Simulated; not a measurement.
## SnPt: the effect of functional

Crystal: SnPt.

```
Pt Sn
1.0
     4.01767    0.00000    0.00000
    -2.00884    3.47941    0.00000
     0.00000    0.00000    5.32944
Pt Sn
2 2
Cartesian
  0.0000 0.0000 2.6647
  0.0000 0.0000 0.0000
  2.0088 1.1598 3.9971
  0.0000 2.3196 1.3324
```

The cell isn't the ideal one: volume scaled by 0.94.

Alike in all runs:

| Property | Result |
| --- | --- |
| Program | unnamed code |
| Task | single point |
| Potentials or basis | built-in PAW |
| k mesh | 8 × 8 × 5 |
| Occupations | fermi-dirac, width 0.05 eV |
| Spin | no spin polarisation |

| functional | cutoff | pressure (GPa) |
| --- | --- | --- |
| LDA | 420 eV (not typed: the program's choice for these potentials) | 9.2 |
| PBEsol | 420 eV (not typed: the program's choice for these potentials) | 13.0 |
| r2SCAN | 500 eV (not typed: the program's choice for these potentials) | ? |

**Question.** What does the run with functional r2SCAN give?

**Answer.** Pressure 15.7 GPa.

Caveats: the PAW data sets come from PBE, with cores solved anew for the run's functional, which leaves a small shift of forces and pressure.

Wall time of the runs with 4 atoms in the input: LDA single point, 3.6 s; PBEsol single point, 3.6 s; r2SCAN single point, 8.1 s. They ran on one thread of Intel Xeon at 2.3 GHz. This isn't a like-for-like benchmark. The hosts were shared, so the times are rough. The program was a development build.
